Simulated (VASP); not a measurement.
The system is Te2W.

```
Te W
1.0
     3.49600    0.00000    0.00000
     0.00000    6.28200    0.00000
     0.00000    0.00000   14.07000
Te W
8 4
Direct
  0.50000 0.70590 0.90350
  0.00000 0.29410 0.40350
  0.00000 0.64410 0.65510
  0.50000 0.35590 0.15510
  0.50000 0.14830 0.61070
  0.00000 0.85170 0.11070
  0.00000 0.19980 0.86000
  0.50000 0.80020 0.36000
  0.00000 0.45860 0.01490
  0.50000 0.54140 0.51490
  0.50000 0.09950 0.00000
  0.00000 0.90050 0.50000
```

| Property | Result |
| --- | --- |
| Program | VASP 6.6.1 |
| Task | relaxation of cell and atoms |
| Functional | PBE |
| Potentials or basis | VASP PAW PBE potentials, release 64 (Te, W) |
| Cutoff | 300 eV |
| k mesh | 5 × 3 × 2 |
| Occupations | methfessel-paxton, width 0.1 eV |
| Spin | no spin polarisation |

At the start: pressure 1.8 GPa; volume 25.75 Å³/atom.

Question: Where does the relaxation end?

Answer: Over 54 steps the energy falls by 13.7 meV/atom and the volume is 28.45 Å³/atom (+10.5 %); space group Pmn2_1 (No. 31, to 0.05 Å).

The path:
| step | energy change (eV) | largest force (eV/Å) | pressure (GPa) | volume (Å³) |
| --- | --- | --- | --- | --- |
| 1 | 0.0000 | 0.1996 | 1.79 | 309.00 |
| 3 | -0.0334 | 0.2071 | -0.10 | 314.33 |
| 5 | -0.0641 | 0.3378 | 0.13 | 317.37 |
| 7 | -0.1014 | 0.2145 | -0.03 | 321.65 |
| 9 | -0.1091 | 0.2964 | -0.06 | 324.39 |
| 11 | -0.1344 | 0.2199 | 0.67 | 327.16 |
| 13 | -0.1473 | 0.1419 | -0.26 | 332.83 |
| 15 | -0.1574 | 0.0718 | -0.05 | 335.20 |
| 17 | -0.1598 | 0.0625 | 0.01 | 335.63 |
| 19 | -0.1606 | 0.0502 | 0.03 | 336.06 |
| 21 | -0.1616 | 0.0567 | 0.03 | 336.97 |
| 23 | -0.1618 | 0.0487 | 0.18 | 337.78 |
| 25 | -0.1625 | 0.0167 | -0.01 | 338.14 |
| 27 | -0.1627 | 0.0256 | -0.02 | 338.52 |
| 29 | -0.1631 | 0.0268 | 0.04 | 338.99 |
| 31 | -0.1638 | 0.0257 | 0.01 | 340.19 |
| 33 | -0.1638 | 0.0316 | -0.07 | 340.55 |
| 35 | -0.1640 | 0.0111 | -0.01 | 340.52 |
| 37 | -0.1640 | 0.0121 | 0.01 | 340.64 |
| 39 | -0.1640 | 0.0085 | 0.02 | 340.66 |
| 41 | -0.1642 | 0.0162 | 0.06 | 340.96 |
| 43 | -0.1642 | 0.0224 | -0.04 | 341.78 |
| 45 | -0.1642 | 0.0127 | 0.00 | 341.40 |
| 47 | -0.1642 | 0.0110 | 0.01 | 341.30 |
| 49 | -0.1642 | 0.0118 | 0.01 | 341.36 |
| 51 | -0.1643 | 0.0120 | -0.01 | 341.44 |
| 53 | -0.1643 | 0.0121 | -0.01 | 341.47 |
| 54 | -0.1643 | 0.0094 | -0.01 | 341.45 |

Final structure:
```cif
data_structure
_symmetry_space_group_name_H-M 'P 1'
_symmetry_Int_Tables_number 1
_cell_length_a 3.4757
_cell_length_b 6.3152
_cell_length_c 15.5560
_cell_angle_alpha 90.000
_cell_angle_beta 90.000
_cell_angle_gamma 90.000
_cell_volume 341.45
loop_
_atom_site_label
_atom_site_type_symbol
_atom_site_fract_x
_atom_site_fract_y
_atom_site_fract_z
_atom_site_occupancy
Te1 Te 0.50000 0.70711 0.91205 1
Te2 Te 0.00000 0.29289 0.41205 1
Te3 Te 0.00000 0.64093 0.64206 1
Te4 Te 0.50000 0.35907 0.14206 1
Te5 Te 0.50000 0.15224 0.60264 1
Te6 Te 0.00000 0.84776 0.10264 1
Te7 Te 0.00000 0.19548 0.87270 1
Te8 Te 0.50000 0.80452 0.37270 1
W1 W 0.00000 0.45518 0.01349 1
W2 W 0.50000 0.54482 0.51349 1
W3 W 0.50000 0.09970 0.00126 1
W4 W 0.00000 0.90030 0.50126 1
```

Caveat: this functional lacks dispersion, which binds the layers, so the pressure and a relaxed spacing across them are unreliable; the volume moved by +11 % from the deposited cell, more than functionals usually miss.

The PBE cell relaxation behind this (12 atoms in its input) needed 6.7 min of wall time on 4 MPI ranks of Intel Xeon 6975P-C (Granite Rapids). Launch command: `mpirun -np 4 vasp_std > vasp.out`. The host was shared, so the time is rough.
